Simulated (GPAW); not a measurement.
ZnS (Wurtzite-2H):

```
CELL_PARAMETERS angstrom
3.81100 0.00000 0.00000
-1.90550 3.30042 0.00000
0.00000 0.00000 6.23400
ATOMIC_POSITIONS crystal
Zn 0.66667 0.33333 0.50000
Zn 0.33333 0.66667 0.00000
S 0.66667 0.33333 0.88500
S 0.33333 0.66667 0.38500
```

* Program: GPAW 26.7.0
* Task: relaxation of cell and atoms
* Functional: WC
* Potentials or basis: PAW data sets generated in the run's folder for this functional
* Cutoff: 600 eV
* Basis: pw
* k mesh: 6 × 6 × 3
* Occupations: fermi-dirac, width 0.05 eV
* Spin: no spin polarisation

At the start: pressure -1.4 GPa; volume 19.60 Å³/atom.

Q: Where does the relaxation end?

A: Over 6 steps the energy falls by 7.0 meV/atom and the volume is 19.18 Å³/atom (-2.2 %); space group P6_3mc (No. 186, to 0.05 Å).

The path:
| step | energy change (eV) | largest force (eV/Å) | pressure (GPa) | volume (Å³) |
| --- | --- | --- | --- | --- |
| 1 | 0.0000 | 0.3108 | -1.39 | 78.41 |
| 2 | -0.0068 | 0.2710 | -1.30 | 78.27 |
| 3 | -0.0249 | 0.1009 | -0.35 | 77.18 |
| 4 | -0.0265 | 0.0001 | -0.54 | 77.36 |
| 5 | -0.0267 | 0.0038 | -0.46 | 77.28 |
| 6 | -0.0278 | 0.0008 | 0.10 | 76.72 |

Final structure:
```cif
data_structure
_symmetry_space_group_name_H-M 'P 1'
_symmetry_Int_Tables_number 1
_cell_length_a 3.7851
_cell_length_b 3.7851
_cell_length_c 6.1836
_cell_angle_alpha 90.000
_cell_angle_beta 90.000
_cell_angle_gamma 120.000
_cell_volume 76.72
loop_
_atom_site_label
_atom_site_type_symbol
_atom_site_fract_x
_atom_site_fract_y
_atom_site_fract_z
_atom_site_occupancy
Zn1 Zn 0.66667 0.33333 0.50500 1
Zn2 Zn 0.33333 0.66667 0.00500 1
S1 S 0.66667 0.33333 0.88001 1
S2 S 0.33333 0.66667 0.38000 1
```

Caveat: the real-space grid changes only in steps as the cell moves.

Time and hardware: the WC cell relaxation behind this (4 atoms in its input) took 3.2 min on one thread of Arm Neoverse V1. The host was shared, so the time is rough.
